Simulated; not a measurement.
BaSrO2, space group R-3m: an equation of state with a fit, run with an electronic-structure code through its Python package.

`eos_basro2.py`
```python
import dft as az
import numpy as np

vectors0 = np.array([
    [1.9106, 1.1031, 6.257],
    [-1.9106, 1.1031, 6.257],
    [0.0, -2.2061, 6.257],
])
sites = [
    ("Ba", (0.0, 0.0, 0.0)),
    ("Sr", (0.5, 0.5, 0.5)),
    ("O", (0.7555, 0.7555, 0.7555)),
    ("O", (0.2445, 0.2445, 0.2445)),
]


def build(cell):
    crystal = az.Crystal(lattice=az.Lattice.of(cell))
    for symbol, position in sites:
        crystal = crystal.atom(symbol, position)
    return crystal

volumes, energies = [], []
for scale in np.linspace(0.88, 1.12, 7):
    cell = vectors0 * scale ** (1 / 3)
    calc = (
        build(cell).calculation()
        .functional("pbe")
        .basis(21 * az.Ha)
        .occupations(az.OccupationsMethod.FIXED)
        .kpoints(5, 5, 5)
    )
    rep = calc.run().report
    volumes.append(abs(np.linalg.det(cell)) / len(sites))
    energies.append(rep["free_energy_ev"] / len(sites))
    print(f"V = {volumes[-1]:8.4f} A^3/atom  F = {energies[-1]:.5f} eV/atom")

x = np.array(volumes) ** (-2 / 3)
poly = np.polynomial.Polynomial.fit(x, energies, 3).convert()
roots = poly.deriv().roots()
x0 = min((r.real for r in roots if abs(r.imag) < 1e-9 and poly.deriv(2)(r.real) > 0), key=lambda r: abs(r - x.mean()))
v0 = x0 ** -1.5
b0 = 4 / 9 * poly.deriv(2)(x0) * v0 ** (-7 / 3) * 160.21766
b1 = 4 + 2 / 3 * x0 * poly.deriv(3)(x0) / poly.deriv(2)(x0)
print(f"V0 = {v0:.4f} A^3/atom, B0 = {b0:.1f} GPa, dB/dP = {b1:.2f}")
```

Its results, one of them left out:

| V (Å³/atom) | F less the lowest row shown (meV/atom) |
| --- | --- |
| 17.407 | 62.93 |
| 18.198 | 20.34 |
| 18.989 | 0.00 |
| 19.780 | ? |
| 20.571 | 9.01 |
| 21.363 | 31.94 |
| 22.154 | 63.92 |

What is the missing energy at 19.780 Å³ an atom?

A third-order Birch-Murnaghan fit, E = E0 + (9 V0 B0 / 16) [(t - 1)³ B' + (t - 1)² (6 - 4t)] with t = (V0/V)^(2/3), through the 6 rows shown gives V0 = 19.509 Å³, B0 = 76.1 GPa, B' = 4.53 and E0 = -3.45 meV. At V = 19.780 Å³, t = 0.99083, and the fit interpolates to -2.58 meV. The run gave -2.58 meV, a miss of 0.00 meV.

Reading the output:
- Shape and fractional positions are held along the curve, so the bulk modulus is an upper value where they are free to relax.
- The structure comes from a database of computed cells and needn't be a stable or known phase.
- Finished in 29 s on 1 thread of Arm Neoverse V2, on a shared host, peak memory 0.47 GiB.
